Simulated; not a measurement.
**Computed properties of K3Sb (Fm-3m)**

All numbers come from an electronic-structure code. No magnetic order and no zero-point or thermal motion.

Structure: K3Sb (started from an entry of an open crystallographic database), at its r2SCAN minimum. It is cubic, Fm-3m (No. 225); conventional cell a = 8.449 Å, 37.70 Å³ an atom. K is surrounded by 8 K at 3.66 Å and 6 Sb at 4.22 Å; K is surrounded by 4 Sb at 3.66 Å and 4 K at 3.66 Å; Sb is surrounded by 14 K at 3.66–4.22 Å.

On this one geometry the levels give:
```csv
level,k mesh,gap (eV),kind,edges,least direct gap (eV),rough cost
LDA,6×6×6,0.61,direct,Γ,0.61,5 core-seconds
PBE,6×6×6,0.81,direct,Γ,0.81,11 core-seconds
PBE+SOC,6×6×6,0.67,direct,Γ,0.67,30 core-seconds
r2SCAN,6×6×6,1.34,direct,Γ,1.34,15 core-seconds
HSE06,4×4×4,1.36,direct,Γ,1.36,4 core-minutes
DDH-PBE0,4×4×4,1.42,direct,Γ,1.42,4 core-minutes
PBE0,4×4×4,1.96,direct,Γ,1.96,4 core-minutes
```
PBE, PBE+SOC: smearing of 0.02 eV; the others have fixed occupations.
Wave cutoffs: 420 eV, 500 eV (r2SCAN).
Costs come from shared machines and give only the order; PBE's includes the band path. The runs had 2 threads of Intel(R) Xeon(R) Platinum 8375C CPU @ 2.90GHz (Ice Lake), on a shared host.

HSE06 gives a direct gap of 1.36 eV at Γ. Spin-orbit coupling changes the PBE gap by -0.14 eV, to 0.67 eV; at Γ the threefold valence level splits into a fourfold and a twofold level 0.45 eV apart, the fourfold one on top.

r2SCAN covers 96 % of the step from PBE to HSE06, while HSE06 needs about 15 times r2SCAN's cost (on a coarser mesh). Spin-orbit coupling moves the least or the direct gap by up to 0.14 eV, so it has to be included where a tenth of an eV counts. Among these functionals the gap stays direct.

r2SCAN (ground state on 4×4×4): The clamped-ion dielectric constant comes out as 5.91 in all directions. Born charges, averaged over directions: K +0.80 to +1.21, Sb -2.80 e. PBE (ground state on 4×4×4): The clamped-ion dielectric constant comes out as 7.24 in all directions. Born charges, averaged over directions: K +0.80 to +1.27, Sb -2.88 e.

Only the levels marked +SOC include spin-orbit coupling.

The meshes of the hybrids are coarse, so their gaps aren't converged to the digits shown.
